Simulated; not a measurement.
Input and command of a calculation (plane waves; scalar-relativistic PAW potentials unless the input names others):

```yaml
crystal:
  lattice:
    - [4.8986562719, 0.0, 0.0]
    - [-2.4493281359, 4.2423607759, 0.0]
    - [0.0, 0.0, 31.9393332358]
  atoms:
    - { symbol: Sc, position: [0.6666666667, 0.3333333333, 0.2348201806] }
    - { symbol: Al, position: [0.3333333333, 0.6666666667, 0.2348201806] }
    - { symbol: Sc, position: [0.0, 0.0, 0.2830346933] }
    - { symbol: Sc, position: [0.3333333333, 0.6666666667, 0.3312492059] }
    - { symbol: Al, position: [0.6666666667, 0.3333333333, 0.3312492059] }
    - { symbol: Sc, position: [0.0, 0.0, 0.3794637185] }
    - { symbol: Sc, position: [0.6666666667, 0.3333333333, 0.4276782311] }
    - { symbol: Al, position: [0.3333333333, 0.6666666667, 0.4276782311] }
    - { symbol: Sc, position: [0.0, 0.0, 0.4758927437] }
    - { symbol: Sc, position: [0.3333333333, 0.6666666667, 0.5241072563] }
    - { symbol: Al, position: [0.6666666667, 0.3333333333, 0.5241072563] }
    - { symbol: Sc, position: [0.0, 0.0, 0.5723217689] }
    - { symbol: Sc, position: [0.6666666667, 0.3333333333, 0.6205362815] }
    - { symbol: Al, position: [0.3333333333, 0.6666666667, 0.6205362815] }
    - { symbol: Sc, position: [0.0, 0.0, 0.6687507941] }
    - { symbol: Sc, position: [0.3333333333, 0.6666666667, 0.7169653067] }
    - { symbol: Al, position: [0.6666666667, 0.3333333333, 0.7169653067] }
    - { symbol: Sc, position: [0.0, 0.0, 0.7651798194] }
basis:
  ecutwfc: 420
kpoints:
  mp_grid: { grid: [9, 9, 1] }
hamiltonian:
  xc: pbe
scf:
  occupations: { method: gaussian, width: 0.1 }
  mixing: { algorithm: broyden, beta: 0.7, ndim: 4 }
output:
  forces: true
  eigenvalues: true
  stress: true
efield:
  axis: 3
  dipole_correction: true
  ramp_width: 0.04
```

```bash
dft run input.yaml --threads 1 --pin off --max-ram 2560MiB --backend cpu --events-out ev --progress --plain --runs-dir out
```

Abridged log:
```
Basis set: ecut = 420 eV, 13013 PW (Γ), exchange–correlation on 72×72×432 points (8 copies of the dense FFT grid, shifted against one another)
Bands: 93, of which v1, the nominal top of the filled ones, is band 75 counted from 1 (74 counted from 0)
Symmetry: 6 space group operations
k-points: 12 of 81 (time reversal used)
SCF iter   1: F=—  HF=-28857.256467 eV  |F-HF|=—  |Δ(HF+E_count)|=         —  Δρ=4.19e-3  dr2=2.09e0  ethr=1.77e-3  p=0.117 e·Å  D=3.19e-2 V/Å  ΔV_dip=-1.02 eV  dr2_dipole=4.12e-1  V_vac-E_F(+/−)=2.96/3.98 eV  ⟨swp⟩=8.5  Hψ=5213  notcnv=0
efield: sawtooth ramp at fractional position 0.9800 (placed from the atoms, in the widest stretch of the axis that holds none; the zero of the levels goes with the place), width 0.0400; the density the first Hamiltonian is built on has a dipole p = 0.117 e·Å; the dipole correction subtracts the counter field D = 3.19e-2 V/Å, which shifts the + side's vacuum level by -1.02 eV against the − side's; the planar-averaged density in the ramp window peaks in size at 3.5e-5 e/Å³
SCF iter   2: F=—  HF=-28857.224688 eV  |F-HF|=—  |Δ(HF+E_count)|=   3.18e-2  Δρ=1.50e-3  dr2=1.97e-1  ethr=1.39e-3  p=0.117 e·Å  D=3.20e-2 V/Å  ΔV_dip=-1.02 eV  dr2_dipole=1.19e-1  V_vac-E_F(+/−)=2.90/3.93 eV  ⟨swp⟩=1.0  Hψ=1284  notcnv=0  defer=2  κ⁻¹=1.0e0(r=1)
SCF iter   3: F=—  HF=-28857.222895 eV  |F-HF|=—  |Δ(HF+E_count)|=   1.79e-3  Δρ=5.81e-4  dr2=1.27e-2  ethr=1.32e-4  p=0.116 e·Å  D=3.16e-2 V/Å  ΔV_dip=-1.01 eV  dr2_dipole=6.14e-3  V_vac-E_F(+/−)=2.87/3.88 eV  ⟨swp⟩=1.8  Hψ=1080  notcnv=0  defer=11  κ⁻¹=4.2e-2(r=2)
SCF iter   4: F=—  HF=-28857.223514 eV  |F-HF|=—  |Δ(HF+E_count)|=   6.19e-4  Δρ=2.18e-4  dr2=1.93e-3  ethr=8.47e-6  p=0.117 e·Å  D=3.19e-2 V/Å  ΔV_dip=-1.02 eV  dr2_dipole=7.33e-4  V_vac-E_F(+/−)=2.85/3.87 eV  ⟨swp⟩=2.3  Hψ=1309  notcnv=0  defer=11  κ⁻¹=1.3e-3(r=3)
SCF iter   5: F=—  HF=-28857.223565 eV  |F-HF|=—  |Δ(HF+E_count)|=   5.11e-5  Δρ=8.96e-5  dr2=1.45e-4  ethr=1.29e-6  p=0.118 e·Å  D=3.22e-2 V/Å  ΔV_dip=-1.03 eV  dr2_dipole=1.10e-5  V_vac-E_F(+/−)=2.85/3.87 eV  ⟨swp⟩=1.9  Hψ=1239  notcnv=0  defer=11  κ⁻¹=1.5e-4(r=4)
SCF iter   6: F=—  HF=-28857.223571 eV  |F-HF|=—  |Δ(HF+E_count)|=   6.24e-6  Δρ=2.95e-5  dr2=1.87e-5  ethr=9.67e-8  p=0.119 e·Å  D=3.24e-2 V/Å  ΔV_dip=-1.03 eV  dr2_dipole=9.30e-6  V_vac-E_F(+/−)=2.84/3.88 eV  ⟨swp⟩=2.4  Hψ=1314  notcnv=0  defer=11  κ⁻¹=2.1e-4(r=4)
SCF iter   7: F=—  HF=-28857.223610 eV  |F-HF|=—  |Δ(HF+E_count)|=   3.89e-5  Δρ=1.33e-5  dr2=3.30e-6  ethr=1.25e-8  p=0.119 e·Å  D=3.24e-2 V/Å  ΔV_dip=-1.03 eV  dr2_dipole=7.27e-8  V_vac-E_F(+/−)=2.84/3.88 eV  ⟨swp⟩=2.1  Hψ=1221  notcnv=0  defer=33  κ⁻¹=1.0e-3(r=4)
SCF iter   8: F=—  HF=-28857.223610 eV  |F-HF|=—  |Δ(HF+E_count)|=   1.28e-7  Δρ=5.12e-6  dr2=4.55e-7  ethr=2.20e-9  p=0.119 e·Å  D=3.24e-2 V/Å  ΔV_dip=-1.03 eV  dr2_dipole=6.85e-9  V_vac-E_F(+/−)=2.84/3.88 eV  ⟨swp⟩=2.1  Hψ=1284  notcnv=0  defer=33  κ⁻¹=2.9e-4(r=4)
SCF iter   9: F=-28857.223610 eV  HF=-28857.223610 eV  |F-HF|=9.08e-8  |Δ(HF+E_count)|=   1.52e-7  Δρ=2.18e-6  dr2=9.98e-8  ethr=6.67e-11  p=0.119 e·Å  D=3.24e-2 V/Å  ΔV_dip=-1.03 eV  dr2_dipole=1.90e-8  V_vac-E_F(+/−)=2.84/3.88 eV  ⟨swp⟩=22.1  Hψ=5147  notcnv=0
SCF 1 converged in 9 iterations: F = -28857.223610 eV  dr2 = 9.98e-8
SCF converged after 9 iterations
Stability not checked: this state was not tested for a lower state beside it, because the mixer in use, unlike msr1, does not test its closes by its own steps (another_mixer; see scf.mixing.algorithm and scf.lower_state_search)
Free energy (F): -28857.223610 eV
Harris-Foulkes:  -28857.223610 eV  (|F-HF|=9.08e-8)
Internal energy: -28857.098212 eV  (E = F + TS)
E sigma→0 (E₀):  -28857.160911 eV
Entropy (-TS):   -0.125398 eV (-6.967 meV/atom)
Fermi energy:    3.909312 eV
Dipole field:    D = 0.032493 V/Å  (p = 0.119191 e·Å, saw-weighted, corrected)
Work function:   Φ+ = 2.8388 eV   Φ− = 3.8767 eV
Levels:          The Fermi level and band energies are counted from a zero that moves with the ramp; work functions are not
--- Forces (eV/Å), atoms counted from 1 ---
  atom   1  Sc     0.00000000     0.00000000    -0.04432374
  atom   2  Al     0.00000000     0.00000000     0.74250461
  atom   3  Sc     0.00000000     0.00000000    -0.66181628
  atom   4  Sc     0.00000000     0.00000000    -0.15153531
  atom   5  Al     0.00000000     0.00000000    -0.07505822
  atom   6  Sc     0.00000000     0.00000000     0.16760425
  atom   7  Sc     0.00000000     0.00000000     0.01743724
  atom   8  Al     0.00000000     0.00000000     0.01417269
  atom   9  Sc     0.00000000     0.00000000    -0.06810641
  atom  10  Sc     0.00000000     0.00000000    -0.00069413
  atom  11  Al     0.00000000     0.00000000     0.00747742
  atom  12  Sc     0.00000000     0.00000000     0.04450476
  atom  13  Sc     0.00000000     0.00000000    -0.17680474
  atom  14  Al     0.00000000     0.00000000     0.09956170
  atom  15  Sc     0.00000000     0.00000000     0.36286004
  atom  16  Sc     0.00000000     0.00000000    -0.51864772
  atom  17  Al     0.00000000     0.00000000     0.31767837
  atom  18  Sc     0.00000000     0.00000000    -0.07689077
--- Stress (GPa, compression-positive) ---
       -0.755018       0.000000       0.000000
        0.000000      -0.755018       0.000000
        0.000000       0.000000      -0.253196
  P = ⅓ Tr σ = -0.5877 GPa (-5.877 kbar)
```

Apart from outputs and empty bands, the input differs from a reference run on usual settings in scf.mixing.algorithm: not typed → "broyden"; scf.mixing.beta: not typed → 0.7; scf.mixing.ndim: not typed → 4. The reference, at the same geometry (not necessarily relaxed), gave pressure -0.59 GPa (averaged over a cell that holds vacuum), largest force 0.742 eV/Å, no gap on the mesh. This run converged in 9 SCF iterations (reference: 9) with an energy at zero smearing within 0.01 meV/atom of the reference's, pressure -0.59 GPa (averaged over a cell that holds vacuum), largest force 0.743 eV/Å, no gap on the mesh.

It took 100 s on 1 thread of Arm Neoverse V1 (shared host), peak memory 1.1 GiB.